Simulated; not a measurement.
ZrNi under changes of volume

One of the cells (16.647 Å³/atom); the others are scaled copies at fixed shape and fractional positions:

```
Zr Ni
1.0
     1.63400   -4.96850    0.00000
     1.63400    4.96850    0.00000
     0.00000    0.00000    4.10100
Zr Ni
2 2
Direct
  0.36090 0.63910 0.75000
  0.63910 0.36090 0.25000
  0.08170 0.91830 0.75000
  0.91830 0.08170 0.25000
```

| Property | Result |
| --- | --- |
| Program | unnamed code |
| Functional | PBEsol |
| Potentials or basis | all-electron LAPW, scalar-relativistic |
| Cutoff | 276 eV (chosen from the basis error) |
| Basis error allowed | 0.001 eV/atom |
| k mesh | 9 × 9 × 7 |
| Occupations | fermi-dirac, width 0.05 eV |
| Spin | collinear spin, ferromagnetic start |
| Starting moments | [0.0, 0.0, 1.0, 1.0] μB |

| volume (Å³/atom) | energy over the lowest point (meV/atom) | pressure (GPa) | largest force (eV/Å) |
| --- | --- | --- | --- |
| 15.648 | ? | ? | ? |
| 15.981 | 0.00 | 1.6 | 0.084 |
| 16.314 | 0.07 | -1.6 | 0.056 |
| 16.647 | 6.46 | -4.5 | 0.082 |
| 16.980 | 18.55 | -7.1 | 0.137 |
| 17.313 | 35.76 | -9.4 | 0.187 |
| 17.646 | 57.56 | -11.5 | 0.232 |

Problem. What does the run at 15.648 Å³/atom give?

Solution. Energy over the lowest point 6.95 meV/atom; pressure 5.2 GPa; largest force 0.119 eV/Å.

Worked out: A Birch-Murnaghan fit of order 3 (a polynomial in V^(-2/3)) to the other rows has its minimum at 16.14 Å³/atom with B0 = V·E''(V) = 156 GPa and B' = 4.2 at fixed shape and positions, which overstates the stiffness. It gives 6.98 meV/atom at 15.648 Å³/atom, against the run's 6.95, and -dE/dV = 5.2 GPa, against 5.2.

Energies are extrapolated to zero smearing.

Caveats: the starting moments weren't kept.

Run times: 7 timed runs behind this (PBEsol single point; inputs of 4 atoms) took 74 to 96 s of wall time each (median 76 s), on 4 threads of Intel Xeon Platinum 8259CL (Skylake/Cascade Lake). Launch command: `dft run input.yaml --threads 4 --pin off --max-ram 12288MiB --backend cpu --events-out ev --progress --plain --runs-dir out`. The hosts were shared, and the program was a development build.
